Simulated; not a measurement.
Level of theory: DFT PBE, scalar-relativistic, plane waves, PAW.

Cutoff 420 eV; k points 6×6×4 on the computed 4-atom cell (Γ-centred); Gaussian smearing, width 0.02 eV; no spin polarisation.

```
Ag I
1.0
     4.61483   -0.01717    0.01408
    -0.01717    4.64166   -0.00930
     0.02093   -0.01382    6.77884
Ag I
2 2
Direct
  0.02341 0.00728 0.04495
  0.51845 0.53602 0.97432
  0.99867 0.49329 0.72552
  0.45948 0.96341 0.25521
```

Task: Is this geometry at equilibrium? Which atom feels the largest force?

Result: It isn't. Atom 1 (Ag) feels (-1.61, 0.28, -1.34) eV/Å, 2.116 eV/Å in size.

Task: Give all forces and the stress.

Result:
```csv
atom,Fx,Fy,Fz
Ag1,-1.613,0.284,-1.339
Ag2,-0.025,-0.226,-0.162
I3,0.031,-0.193,0.205
I4,1.608,0.135,1.296
```
Stress (GPa, compression positive):
```
 3.32 -0.60  2.41
-0.60 -0.37  0.74
 2.41  0.74  1.84
```

 The cell holds layers, and where no dispersion correction was added their binding is poorly described.

This form isn't the usual stable structure of the compound.

Cost: the PBE single point behind this (4 atoms in its input) took 34 s on one thread (processor not recorded). The program was a development build.
